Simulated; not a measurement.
# Cu: other elements on the same sites

The structure type of Cu is kept and its elements are changed: Cu → Sn; Cu → Mg. Wanted are volume, gap and formation energy of each.

Program: an electronic-structure code. Level of theory: DFT PBEsol, scalar-relativistic, plane waves, PAW. These are calculated values, not measurements.

2 further runs of the same task are left out: 1 that didn't finish, 1 set aside as unsound or not needed.

## (1) Starting point

The structure is cubic, space group Fm-3m (No. 225). The conventional cell has a = 3.563 Å, b = 3.563 Å, c = 3.563 Å, α = 90.00°, β = 90.00°, γ = 90.00°. Around Cu (site symmetry m-3m) lie 12 Cu at 2.52 Å.

Coordinates:

```
Cu
1.0
     0.00000    1.78171    1.78171
     1.78171    0.00000    1.78171
     1.78171    1.78171    0.00000
Cu
1
Cartesian
  0.0000 0.0000 0.0000
```

It goes back to an entry of the Materials Project.

This cell was relaxed beforehand with the same method: volume 11.31 Å³/atom, gap on the mesh none (metal).

## (2) Cu → Sn: the starting cell

Sn starts from the relaxed positions of Cu, with all lengths scaled by 1.036, a guess from tabulated radii.

## (3) A first look at the start (Sn)

Contents of input.yaml:

```yaml
crystal:
  lattice:
    - [0.0, 1.8449790759, 1.8449790759]
    - [1.8449790759, 0.0, 1.8449790759]
    - [1.8449790759, 1.8449790759, 0.0]
  atoms:
    - { symbol: Sn, position: [0.0, 0.0, 0.0] }
basis:
  ecutwfc: 420
kpoints:
  mp_grid: { grid: [8, 8, 8] }
hamiltonian:
  xc: pbesol
scf:
  occupations: { method: gaussian, width: 0.1 }
output:
  forces: true
  stress: true
  eigenvalues: true
```

Launch:

```sh
$ dft run input.yaml --threads 1 --pin off --max-ram 2560MiB --backend cpu --events-out ev --progress --plain --runs-dir out
```

What it wrote, shortened:

```text
[...]
SCF converged after 6 iterations
Free energy (F): -5944.529837 eV
[...]
E sigma→0 (E₀):  -5944.527334 eV
Entropy (-TS):   -0.005006 eV (-5.006 meV/atom)
Fermi energy:    28.276437 eV
[...]
--- Forces (eV/Å), atoms counted from 1 ---
  atom   1  Sn     0.00000000     0.00000000     0.00000000
[...]
--- Stress (GPa, compression-positive) ---
      243.228239      -0.000000      -0.000000
       -0.000000     243.228239      -0.000000
       -0.000000       0.000000     243.228239
  P = ⅓ Tr σ = 243.2282 GPa (2432.282 kbar)
--- Band table (eV; the first three rows and the last of 29) ---
  k-point 0: bands = ["4.1874", "4.1874", "4.1874", "4.9284", "4.9284", "8.1518", "37.3461", "41.3745", "41.3745", "41.3745", "46.4273"]
[...]
```

It took 0.74 s on 1 thread of Intel Xeon Platinum 8259CL at 2.50GHz (Skylake/Cascade Lake), shared host; peak memory 0.31 GiB.

Read-out: pressure 243.2 GPa, largest force 0.00 eV/Å, gap on this mesh none (metal). Stress or forces are large, so a loose relaxation on a coarse mesh comes first.

## (4) Rough relaxation on the coarse mesh (Sn)

input.yaml, as its differences from that of step 3:

```diff
@@ -10,3 +10,3 @@
 kpoints:
-  mp_grid: { grid: [8, 8, 8] }
+  mp_grid: { grid: [10, 10, 10] }
 hamiltonian:
@@ -19 +19,6 @@
   eigenvalues: true
+relax:
+  adjacent_minimum: "off"
+  f_tol: 0.05
+  max_steps: 60
+  cell: { stress_tol: 0.5 }
```

Launch:

```sh
$ dft run input.yaml --threads 1 --pin off --max-ram 2560MiB --backend cpu --events-out ev --progress --plain --runs-dir out
```

What it wrote:

```text
Warning: RAYON_NUM_THREADS=1 ignored (pool sized by the plan → 1); use --threads N
Engine: dft, x86_64-unknown-linux-gnu
Pseudopotentials: kind: paw
Pseudopotential: Sn, paw, valence charge 14, recommended cutoff 420 eV (normal), Sn.paw
Functional definition: PBEsol
  exchange = pbesol_x
  correlation = pbesol_c
Crystal: 1 atoms, lattice volume = 12.560 Å³
Basis set: ecut = 420 eV, 259 PW (Γ), exchange–correlation on 36×36×36 points (8 copies of the dense FFT grid, shifted against one another)
Bands: 11, of which v1, the nominal top of the filled ones, is band 7 counted from 1 (6 counted from 0)
Symmetry: 48 space group operations
Space group: Fm-3m (ITA 225), of the structure as read, at distance tolerance 2.3e-5 Å
k-points: 47 of 1000
Non-local potential: Sn, projectors of the file, l = 0: 2, l = 1: 2, l = 2: 2, l = 3: 2
PAW form: soft (Blöchl's): semilocal exchange-correlation on the pseudo side does not see the compensation charge
PAW frozen core: Sn, regenerated for the run's functional, and the local potential with it (the file was generated under x = pbe(κ = 0.804, μ = 0.2195149727645171), c = pbe(β = 0.06672455060314922))
PAW one-centre angular grid: Sn, 590 points (default); XC on 64 Gauss nodes
Initial density: superposition of atomic densities (neutral atoms: chi_scale 0, normalization atom), corrected by the library's trained network
Initial wavefunctions: pseudopotential atomic-orbital guess
Functional: x = pbesol(κ = 0.804, μ = 0.12345679012345678), c = pbesol(β = 0.046)
SCF iter   1: F=—  HF=-5944.549782 eV  |F-HF|=—  |Δ(HF+E_count)|=         —  Δρ=2.02e-2  dr2=2.16e-2  ethr=1.77e-3  ⟨swp⟩=5.9  Hψ=3332  notcnv=0
preconditioner: auto → none  [metal: Δε(μ)=0.040 eV  Ē_g=28.305 eV  σ=0.100 eV  W_gap=0.22  n_scr=0 (ndim 8)  ℏωp=39.2 eV  f_vac=0.000  D(μ)=1.53/eV (n_scr^D=14)]
SCF iter   2: F=—  HF=-5944.543805 eV  |F-HF|=—  |Δ(HF+E_count)|=   5.98e-3  Δρ=8.01e-3  dr2=2.94e-3  ethr=1.55e-4  ⟨swp⟩=1.6  Hψ=941  notcnv=0  defer=5
SCF iter   3: F=—  HF=-5944.543186 eV  |F-HF|=—  |Δ(HF+E_count)|=   6.19e-4  Δρ=9.00e-4  dr2=3.73e-5  ethr=2.10e-5  ⟨swp⟩=1.0  Hψ=503  notcnv=0  defer=5
SCF iter   4: F=—  HF=-5944.543185 eV  |F-HF|=—  |Δ(HF+E_count)|=   7.95e-7  Δρ=3.89e-5  dr2=1.54e-7  ethr=2.67e-7  ⟨swp⟩=2.9  Hψ=825  notcnv=0  defer=5
iter 5 did not close the SCF: its close was put off for the readings that it lacked (scf_convergence_deferred on its scf_iter line)
SCF iter   5: F=-5944.543185 eV  HF=-5944.543185 eV  |F-HF|=1.34e-8  |Δ(HF+E_count)|=   5.78e-8  Δρ=1.21e-5  dr2=1.10e-8  ethr=1.10e-9  ⟨swp⟩=2.0  Hψ=825  notcnv=0  defer=5
SCF iter   6: F=-5944.543185 eV  HF=-5944.543185 eV  |F-HF|=4.55e-12  |Δ(HF+E_count)|=   7.23e-9  Δρ=4.67e-7  dr2=7.23e-12  ethr=7.85e-11  ⟨swp⟩=4.6  Hψ=2741  notcnv=0
SCF 1 converged in 6 iterations: F = -5944.543185 eV  dr2 = 7.23e-12
relax step   1: F+E_penalty+E_count = -5944.54318509 eV  Δ(F+E_penalty+E_count) = +0.000e0 eV  max|allowed force component| = 0.000e0 eV/Å  Δτ_max = 0.0000 Å  P = +245.102 GPa  Ω = 12.560 Å³  (6 SCF iters, dr2 threshold 1.00e-7 eV, accepted)
Crystal: 1 atoms, lattice volume = 14.488 Å³
Basis set: ecut = 420 eV, 283 PW (Γ), exchange–correlation on 36×36×36 points (8 copies of the dense FFT grid, shifted against one another)
Initial density: handed on by an earlier stage of this run
Initial wavefunctions: those handed on with the density
iter 1 solved again at ethr=5.74e-5 eV; its pass at ethr=3.10e-3 eV (dr2=8.03e-3 eV) is discarded
SCF iter   1: F=—  HF=-5946.800243 eV  |F-HF|=—  |Δ(HF+E_count)|=         —  Δρ=8.00e-3  dr2=8.26e-3  ethr=5.74e-5  ⟨swp⟩=1.4  Hψ=4550  notcnv=0
preconditioner: auto → none  [metal: Δε(μ)=0.065 eV  Ē_g=27.268 eV  σ=0.100 eV  W_gap=0.35  n_scr=0 (ndim 8)  ℏωp=36.5 eV  f_vac=0.000  D(μ)=1.31/eV (n_scr^D=14)]
SCF iter   2: F=—  HF=-5946.796948 eV  |F-HF|=—  |Δ(HF+E_count)|=   3.29e-3  Δρ=3.44e-3  dr2=1.04e-3  ethr=5.74e-5  ⟨swp⟩=2.1  Hψ=788  notcnv=0
SCF iter   3: F=—  HF=-5946.796469 eV  |F-HF|=—  |Δ(HF+E_count)|=   4.80e-4  Δρ=5.55e-4  dr2=3.68e-5  ethr=7.42e-6  ⟨swp⟩=2.3  Hψ=908  notcnv=0
SCF iter   4: F=—  HF=-5946.796472 eV  |F-HF|=—  |Δ(HF+E_count)|=   3.39e-6  Δρ=4.78e-5  dr2=1.42e-7  ethr=2.63e-7  ⟨swp⟩=2.6  Hψ=788  notcnv=0
SCF iter   5: F=-5946.796473 eV  HF=-5946.796473 eV  |F-HF|=1.22e-10  |Δ(HF+E_count)|=   8.74e-7  Δρ=1.24e-6  dr2=1.52e-10  ethr=7.14e-10  ⟨swp⟩=7.3  Hψ=2731  notcnv=0
SCF 2 converged in 5 iterations: F = -5946.796473 eV  dr2 = 1.52e-10
relax step   2: F+E_penalty+E_count = -5946.79647295 eV  Δ(F+E_penalty+E_count) = -2.253e0 eV  max|allowed force component| = 0.000e0 eV/Å  Δτ_max = 0.0000 Å  P = +140.876 GPa  Ω = 14.488 Å³  energy of the carried Pulay correction = -5.343e-3 eV  (5 SCF iters, dr2 threshold 1.00e-7 eV, accepted)
Crystal: 1 atoms, lattice volume = 16.604 Å³
Basis set: ecut = 420 eV, 331 PW (Γ), exchange–correlation on 36×36×36 points (8 copies of the dense FFT grid, shifted against one another)
iter 1 solved again at ethr=3.82e-5 eV; its pass at ethr=3.10e-3 eV (dr2=5.35e-3 eV) is discarded
SCF iter   1: F=—  HF=-5948.203772 eV  |F-HF|=—  |Δ(HF+E_count)|=         —  Δρ=6.02e-3  dr2=5.67e-3  ethr=3.82e-5  ⟨swp⟩=1.6  Hψ=4455  notcnv=0
preconditioner: auto → none  [metal: Δε(μ)=0.044 eV  Ē_g=26.175 eV  σ=0.100 eV  W_gap=0.23  n_scr=0 (ndim 8)  ℏωp=34.1 eV  f_vac=0.000  D(μ)=1.43/eV (n_scr^D=14)]
SCF iter   2: F=—  HF=-5948.201711 eV  |F-HF|=—  |Δ(HF+E_count)|=   2.06e-3  Δρ=2.67e-3  dr2=6.97e-4  ethr=3.82e-5  ⟨swp⟩=2.1  Hψ=799  notcnv=0
SCF iter   3: F=—  HF=-5948.201454 eV  |F-HF|=—  |Δ(HF+E_count)|=   2.57e-4  Δρ=4.54e-4  dr2=2.71e-5  ethr=4.98e-6  ⟨swp⟩=2.0  Hψ=838  notcnv=0
SCF iter   4: F=—  HF=-5948.201452 eV  |F-HF|=—  |Δ(HF+E_count)|=   2.51e-6  Δρ=3.02e-5  dr2=8.27e-8  ethr=7.14e-10  ⟨swp⟩=5.6  Hψ=3160  notcnv=0
SCF iter   5: F=-5948.201452 eV  HF=-5948.201452 eV  |F-HF|=1.92e-10  |Δ(HF+E_count)|=   4.35e-7  Δρ=9.20e-7  dr2=1.36e-10  ethr=5.91e-10  ⟨swp⟩=5.3  Hψ=2238  notcnv=0
SCF 3 converged in 5 iterations: F = -5948.201452 eV  dr2 = 1.36e-10
relax step   3: F+E_penalty+E_count = -5948.20145208 eV  Δ(F+E_penalty+E_count) = -1.405e0 eV  max|allowed force component| = 0.000e0 eV/Å  Δτ_max = 0.0000 Å  P = +79.003 GPa  Ω = 16.604 Å³  energy of the carried Pulay correction = -1.040e-2 eV  (5 SCF iters, dr2 threshold 1.00e-7 eV, accepted)
[... from here on, the SCF cycles and remarks between the steps are left out ...]
relax step   4: F+E_penalty+E_count = -5949.05273497 eV  Δ(F+E_penalty+E_count) = -8.513e-1 eV  max|allowed force component| = 0.000e0 eV/Å  Δτ_max = 0.0000 Å  P = +40.048 GPa  Ω = 18.979 Å³  energy of the carried Pulay correction = -1.529e-2 eV  (5 SCF iters, dr2 threshold 1.00e-7 eV, accepted)
relax step   5: F+E_penalty+E_count = -5949.47306537 eV  Δ(F+E_penalty+E_count) = -4.203e-1 eV  max|allowed force component| = 0.000e0 eV/Å  Δτ_max = 0.0000 Å  P = +14.411 GPa  Ω = 21.569 Å³  energy of the carried Pulay correction = -1.987e-2 eV  (5 SCF iters, dr2 threshold 1.00e-7 eV, accepted)
relax step   6: F+E_penalty+E_count = -5949.54614807 eV  Δ(F+E_penalty+E_count) = -7.308e-2 eV  max|allowed force component| = 0.000e0 eV/Å  Δτ_max = 0.0000 Å  P = -4.508 GPa  Ω = 24.230 Å³  energy of the carried Pulay correction = -2.393e-2 eV  (5 SCF iters, dr2 threshold 1.00e-7 eV, accepted)
relax step   7: F+E_penalty+E_count = -5949.55670948 eV  Δ(F+E_penalty+E_count) = -1.056e-2 eV  max|allowed force component| = 0.000e0 eV/Å  Δτ_max = 0.0000 Å  P = +0.102 GPa  Ω = 23.538 Å³  energy of the carried Pulay correction = -2.293e-2 eV  (4 SCF iters, dr2 threshold 1.00e-7 eV, accepted)
relax step   8: F+E_penalty+E_count = -5949.68503199 eV  Δ(F+E_penalty+E_count) = -1.283e-1 eV  max|allowed force component| = 0.000e0 eV/Å  Δτ_max = 0.0000 Å  P = +8.416 GPa  Ω = 23.538 Å³  stress off target by 8.42e0 GPa  SCF on the basis re-selected at this cell (its energy is not comparable with the rows above)  (6 SCF iters)
relax step   9: F+E_penalty+E_count = -5949.73275352 eV  Δ(F+E_penalty+E_count) = -4.772e-2 eV  max|allowed force component| = 0.000e0 eV/Å  Δτ_max = 0.0000 Å  P = +4.143 GPa  Ω = 24.787 Å³  energy of the carried Pulay correction = -3.756e-4 eV  (4 SCF iters, dr2 threshold 1.00e-7 eV, accepted)
relax step  10: F+E_penalty+E_count = -5949.75272098 eV  Δ(F+E_penalty+E_count) = -1.997e-2 eV  max|allowed force component| = 0.000e0 eV/Å  Δτ_max = 0.0000 Å  P = +0.663 GPa  Ω = 26.206 Å³  energy of the carried Pulay correction = -8.127e-4 eV  (4 SCF iters, dr2 threshold 1.00e-7 eV, accepted)
relax step  11: F+E_penalty+E_count = -5949.75320426 eV  Δ(F+E_penalty+E_count) = -4.833e-4 eV  max|allowed force component| = 0.000e0 eV/Å  Δτ_max = 0.0000 Å  P = -0.193 GPa  Ω = 26.642 Å³  energy of the carried Pulay correction = -9.489e-4 eV  (4 SCF iters, dr2 threshold 1.00e-7 eV, accepted)
iter 1 solved again at ethr=1.79e-7 eV; its pass at ethr=3.10e-3 eV (dr2=2.51e-5 eV) is discarded
SCF iter   1: F=—  HF=-5949.753947 eV  |F-HF|=—  |Δ(HF+E_count)|=         —  Δρ=1.26e-4  dr2=6.98e-7  ethr=1.79e-7  ⟨swp⟩=2.6  Hψ=4277  notcnv=0
preconditioner: auto → none  [insulator: Δε(μ)=0.184 eV  Ē_g=23.104 eV  σ=0.100 eV  W_gap=0.61  n_scr=8 (ndim 8)  ℏωp=26.9 eV  f_vac=0.000  D(μ)=1.27/eV (n_scr^D=14)  ε∞_Penn≈2.4]
SCF iter   2: F=—  HF=-5949.753947 eV  |F-HF|=—  |Δ(HF+E_count)|=   3.01e-7  Δρ=5.65e-5  dr2=1.46e-7  ethr=4.99e-9  ⟨swp⟩=2.0  Hψ=816  notcnv=0
SCF iter   3: F=—  HF=-5949.753947 eV  |F-HF|=—  |Δ(HF+E_count)|=   2.01e-7  Δρ=1.41e-5  dr2=7.79e-9  ethr=1.04e-9  ⟨swp⟩=2.0  Hψ=607  notcnv=0
SCF iter   4: F=-5949.753947 eV  HF=-5949.753947 eV  |F-HF|=5.55e-11  |Δ(HF+E_count)|=   1.85e-8  Δρ=1.56e-6  dr2=2.95e-10  ethr=7.14e-12  ⟨swp⟩=4.8  Hψ=1759  notcnv=0
SCF 12 converged in 4 iterations: F = -5949.753947 eV  dr2 = 2.95e-10
relax step  12: F+E_penalty+E_count = -5949.75394708 eV  Δ(F+E_penalty+E_count) = -7.428e-4 eV  max|allowed force component| = 0.000e0 eV/Å  Δτ_max = 0.0000 Å  P = -0.217 GPa  Ω = 26.642 Å³  stress off target by 2.17e-1 GPa  SCF on the basis re-selected at this cell (its energy is not comparable with the rows above)  (4 SCF iters)
basis re-selected at this cell: Δ(F+E_penalty+E_count) = -7.428e-4 eV, ΔP = -0.023 GPa vs the last step (what re-selecting the basis moved, of the pressure what is left beyond the Pulay correction that the steps carried, after the strain that the cell walked since its last selection, with what the two solves' SCF thresholds leave and, on support functions, any second-order correction that the steps lacked; it is no measure of the basis error at this ecutwfc). This SCF's stress stands 2.17e-1 GPa from its target on what of the cell is left free (relax.cell.stress_tol is 5.00e-1 GPa) and its largest allowed force component is 0.00e0 eV/Å (relax.f_tol is 5.00e-2 eV/Å): within both
SCF converged after 4 iterations
Free energy (F): -5949.753947 eV
Harris-Foulkes:  -5949.753947 eV  (|F-HF|=5.55e-11)
Internal energy: -5949.747592 eV  (E = F + TS)
E sigma→0 (E₀):  -5949.750770 eV
Entropy (-TS):   -0.006355 eV (-6.355 meV/atom)
Fermi energy:    11.057731 eV
--- Per-component energies (eV) ---
  E_band       = -78.087089
  E_kinetic    = 186.620277
  E_local      = -811.294254  (includes V_loc(G=0)·N_el)
  E_nonlocal   = -30.930052
  E_hartree    = 513.372949
  E_xc         = -379.906416
  E_vxc        = -97.576073  (∫ρ·V_xc dr)
  E_paw        = -4063.222824  (= ΣΔE_a)
  E_vpaw       = -351.652842  (= ΣTr[D̂ρ^β])
  E_aug_tail   = -0.000000  (compensation charges beyond the density's cutoff)
  E_ewald      = -1364.672111
  E_core_change = 0.284840  (= ΣΔE_core)
  E_smearing   = -0.006355  (= −TS)
  E_closure    = 0.000000  (closes the sum)
  Σ components = -5949.753947   (vs F -5949.753947, Δ=0.00e0)
--- Forces (eV/Å), atoms counted from 1 ---
  atom   1  Sn    -0.00000000     0.00000000    -0.00000000
  max |Σ_I F_I| component: 2.79e-31 eV/Å
--- Stress (GPa, compression-positive) ---
       -0.216531       0.000000       0.000000
        0.000000      -0.216531       0.000000
        0.000000       0.000000      -0.216531
  P = ⅓ Tr σ = -0.2165 GPa (-2.165 kbar)
--- Band table (eV; the first three rows and the last of 47) ---
  k-point 0: bands = ["-10.4353", "-10.4353", "-10.4353", "-10.3508", "-10.3508", "-0.2481", "18.9025", "18.9025", "18.9025", "21.6774", "22.9946"]
  k-point 1: bands = ["-10.4347", "-10.4268", "-10.4268", "-10.3508", "-10.3508", "-0.0384", "16.8735", "18.5851", "18.5851", "21.0656", "23.5452"]
  k-point 2: bands = ["-10.4339", "-10.4140", "-10.4140", "-10.3413", "-10.3413", "0.5915", "13.6274", "17.9726", "17.9726", "20.7830", "23.8575"]
  k-point 46: bands = ["-10.4366", "-10.4258", "-10.3495", "-10.3134", "-10.2479", "6.4973", "8.5673", "10.0293", "10.9748", "21.2694", "21.6834"]
--- Relaxed structure (10 steps of the walk, 10 accepted, 2 SCFs on fresh bases) ---
  F+E_penalty+E_count = -5949.75394708 eV   max|allowed force component| = 0.000e0 eV/Å   (the final SCF, on the basis selected at the relaxed cell)
  cell:  # Å, volume = 26.6420 Å³
    - [1.0318129360315459e-33, 2.3705320909657868, 2.3705320909657863]
    - [2.3705320909657868, -1.5079117603552274e-33, 2.3705320909657863]
    - [2.3705320909657868, 2.3705320909657868, 2.069994888363873e-35]
  atoms:
    - { symbol: Sn, position: [0.0, 0.0, 0.0] }
```

It took 14 s on 1 thread of Intel Xeon Platinum 8259CL at 2.50GHz (Skylake/Cascade Lake), shared host; peak memory 0.37 GiB.

Relaxation path:

| step | E - E(step 1) (eV/cell) | largest force component (eV/Å) | pressure (GPa) | volume (Å³) |
| --- | --- | --- | --- | --- |
| 1 | 0.0000 | 0.0000 | 245.10 | 12.56 |
| 2 | -2.2533 | 0.0000 | 140.88 | 14.49 |
| 3 | -3.6583 | 0.0000 | 79.00 | 16.60 |
| 4 | -4.5095 | 0.0000 | 40.05 | 18.98 |
| 5 | -4.9299 | 0.0000 | 14.41 | 21.57 |
| 6 | -5.0030 | 0.0000 | -4.51 | 24.23 |
| 7 | -5.0135 | 0.0000 | 0.10 | 23.54 |
| 8 | -5.1418 | 0.0000 | 8.42 | 23.54 |
| 9 | -5.1896 | 0.0000 | 4.14 | 24.79 |
| 10 | -5.2095 | 0.0000 | 0.66 | 26.21 |
| 11 | -5.2100 | 0.0000 | -0.19 | 26.64 |
| 12 | -5.2108 | 0.0000 | -0.22 | 26.64 |

Step 1 is the start. Steps 8, 12 each repeat the geometry before them on a plane-wave basis chosen anew, so the energy can jump there without any move.

Lengths and angles in the start's conventional setting:

|  | before | after | change |
| --- | --- | --- | --- |
| a (Å) | 3.690 | 4.741 | +28.5 % |
| b (Å) | 3.690 | 4.741 | +28.5 % |
| c (Å) | 3.690 | 4.741 | +28.5 % |
| volume (Å³/atom) | 12.56 | 26.64 | +112.1 % |
| shortest distance (Å) | 2.609 | 3.352 | +28.5 % |
| space group (0.01 Å) | Fm-3m | Fm-3m | same |

The run keeps the 48 symmetry operations of the start, so it could not have lowered the symmetry.

## (5) Relaxing cell and atoms (Sn)

Contents of input.yaml:

```yaml
crystal:
  lattice:
    - [0.0, 2.370532091, 2.370532091]
    - [2.370532091, 0.0, 2.370532091]
    - [2.370532091, 2.370532091, 0.0]
  atoms:
    - { symbol: Sn, position: [0.0, 0.0, 0.0] }
basis:
  ecutwfc: 420
kpoints:
  mp_grid: { grid: [16, 16, 16] }
hamiltonian:
  xc: pbesol
scf:
  occupations: { method: gaussian, width: 0.1 }
output:
  forces: true
  stress: true
  eigenvalues: true
relax:
  adjacent_minimum: "off"
  f_tol: 0.01
  max_steps: 60
  cell: { stress_tol: 0.1 }
```

Launch:

```sh
$ dft run input.yaml --threads 1 --pin off --max-ram 2560MiB --backend cpu --events-out ev --progress --plain --runs-dir out
```

What it wrote, shortened:

```text
Warning: RAYON_NUM_THREADS=1 ignored (pool sized by the plan → 1); use --threads N
[...]
Pseudopotentials: kind: paw
Pseudopotential: Sn, paw, valence charge 14, recommended cutoff 420 eV (normal), Sn.paw
Functional definition: PBEsol
[...]
Crystal: 1 atoms, lattice volume = 26.642 Å³
Basis set: ecut = 420 eV, 531 PW (Γ), exchange–correlation on 48×48×48 points (8 copies of the dense FFT grid, shifted against one another)
[...]
--- Relaxed structure (2 steps of the walk, 2 accepted, 1 SCFs on fresh bases) ---
  F+E_penalty+E_count = -5949.75665025 eV   max|allowed force component| = 0.000e0 eV/Å   (the final SCF, on the basis selected at the relaxed cell)
  cell:  # Å, volume = 26.4944 Å³
    - [4.0762976263164716e-34, 2.3661450195267144, 2.3661450195267144]
    - [2.3661450195267144, 4.84060343125081e-34, 2.3661450195267144]
    - [2.3661450195267144, 2.3661450195267144, 1.7833802115134561e-34]
  atoms:
    - { symbol: Sn, position: [0.0, 0.0, 0.0] }
```

Wall time 12 s (1 thread of Intel Xeon Platinum 8259CL at 2.50GHz (Skylake/Cascade Lake), shared host); peak memory 0.41 GiB.

Relaxation path:

| step | energy from step 1 (eV/cell) | largest force component (eV/Å) | pressure (GPa) | volume (Å³) |
| --- | --- | --- | --- | --- |
| 1 | 0.0000 | 0.0000 | -0.25 | 26.64 |
| 2 | -0.0001 | 0.0000 | 0.06 | 26.49 |
| 3 | -0.0001 | 0.0000 | 0.06 | 26.49 |

Step 1 is the start. Step 3 repeats the geometry before it on a plane-wave basis chosen anew for that cell, so its energy need not be comparable with the rows above.

Lengths and angles in the start's conventional setting:

|  | before | after | change |
| --- | --- | --- | --- |
| a (Å) | 4.741 | 4.732 | -0.2 % |
| b (Å) | 4.741 | 4.732 | -0.2 % |
| c (Å) | 4.741 | 4.732 | -0.2 % |
| volume (Å³/atom) | 26.64 | 26.49 | -0.6 % |
| shortest distance (Å) | 3.352 | 3.346 | -0.2 % |
| space group (0.01 Å) | Fm-3m | Fm-3m | same |

Forces and stress were held to the start's 48 operations: a distortion of lower symmetry was not tested.

## (6) Cu → Mg: the starting cell

Mg starts from the relaxed positions of Cu, with all lengths scaled by 1.046, a guess from tabulated radii.

## (7) Probe: one point at the start (Mg)

Contents of input.yaml:

```yaml
crystal:
  lattice:
    - [0.0, 1.8629570272, 1.8629570272]
    - [1.8629570272, 0.0, 1.8629570272]
    - [1.8629570272, 1.8629570272, 0.0]
  atoms:
    - { symbol: Mg, position: [0.0, 0.0, 0.0] }
basis:
  ecutwfc: 420
kpoints:
  mp_grid: { grid: [8, 8, 8] }
hamiltonian:
  xc: pbesol
scf:
  occupations: { method: gaussian, width: 0.1 }
output:
  forces: true
  stress: true
  eigenvalues: true
```

Launch:

```sh
$ dft run input.yaml --threads 1 --pin off --max-ram 2560MiB --backend cpu --events-out ev --progress --plain --runs-dir out
```

What it wrote, shortened:

```text
[...]
SCF converged after 6 iterations
Free energy (F): -1910.875285 eV
[...]
E sigma→0 (E₀):  -1910.872783 eV
Entropy (-TS):   -0.005003 eV (-5.003 meV/atom)
Fermi energy:    11.617157 eV
[...]
--- Forces (eV/Å), atoms counted from 1 ---
  atom   1  Mg     0.00000000     0.00000000     0.00000000
[...]
--- Stress (GPa, compression-positive) ---
       60.303076      -0.000000       0.000000
        0.000000      60.303076       0.000000
       -0.000000       0.000000      60.303076
  P = ⅓ Tr σ = 60.3031 GPa (603.031 kbar)
--- Band table (eV; the first three rows and the last of 29) ---
  k-point 0: bands = ["-63.4194", "-30.2228", "-30.2228", "-30.2228", "1.9791", "28.1149", "28.1149", "28.1149", "31.2674"]
[...]
```


From the probe: pressure 60.3 GPa, largest force 0.00 eV/Å, gap on this mesh none (metal). Stress or forces are large, so a loose relaxation on a coarse mesh comes first.

(Continued in part 2 of 3.)
